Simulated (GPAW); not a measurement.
Crystal: Ti.

```
Ti
1.0
     2.73854    0.00000    0.00000
    -1.36927    2.37164    0.00000
     0.00000    0.00000    4.34453
Ti
2
Direct
  0.66667 0.33333 0.75000
  0.33333 0.66667 0.25000
```

The cell isn't the ideal one: volume scaled by 0.8.

```yaml
Program: GPAW 26.7.0
Task: relaxation of cell and atoms
Functional: SOGGA
Potentials_or_basis: PAW data sets generated in the run's folder for this functional
Cutoff: 600 eV
Basis: pw
k_mesh: 8 × 8 × 5
Occupations: fermi-dirac, width 0.05 eV
Spin: no spin polarisation
Hubbard_terms: Ti d U = 4 eV
```

At the start: pressure 40.6 GPa; volume 14.11 Å³/atom.

Task: Where does the relaxation end?

Result: Over 22 steps the energy falls by 404.7 meV/atom and the volume is 17.63 Å³/atom (+24.9 %); space group P6_3/mmc (No. 194, to 0.05 Å).

Step by step:
```
step  energy change (eV)  largest force (eV/Å)  pressure (GPa)  volume (Å³)
   1              0.0000                0.0000           40.64        28.22
   2             -0.3449                0.0000           28.40        29.77
   3             -0.7117                0.0000           10.95        32.68
   4             -0.8000                0.0001           -4.00        36.48
   5             -0.8013                0.0000           -3.81        36.42
   6             -0.8033                0.0000           -3.44        36.30
   7             -0.8060                0.0000           -2.89        36.13
   8             -0.8083                0.0000           -2.19        35.91
   9             -0.8099                0.0000           -1.37        35.66
  10             -0.8100                0.0000           -0.45        35.40
  11             -0.8085                0.0000            0.52        35.12
  12             -0.8085                0.0000            0.52        35.13
  13             -0.8085                0.0000            0.50        35.13
  14             -0.8085                0.0000            0.48        35.14
  15             -0.8087                0.0000            0.46        35.14
  16             -0.8087                0.0000            0.42        35.15
  17             -0.8088                0.0000            0.39        35.16
  18             -0.8088                0.0000            0.34        35.17
  19             -0.8090                0.0000            0.29        35.19
  20             -0.8091                0.0000            0.23        35.21
  21             -0.8092                0.0000            0.15        35.23
  22             -0.8094                0.0000            0.06        35.25
```

Final structure:
```
Ti
1.0
     2.94754    0.00000    0.00000
    -1.47377    2.55264    0.00000
     0.00000    0.00000    4.68520
Ti
2
Direct
  0.66667 0.33333 0.75000
  0.33333 0.66667 0.25000
```

Caveat: the real-space grid changes only in steps as the cell moves; U without spin polarisation on a metal has little footing; the U is typed as a test and isn't derived for this compound.

Timing: the SOGGA+U cell relaxation behind this (2 atoms in its input) needed 5.7 min on one thread of Arm Neoverse V1. The host was shared with other jobs.
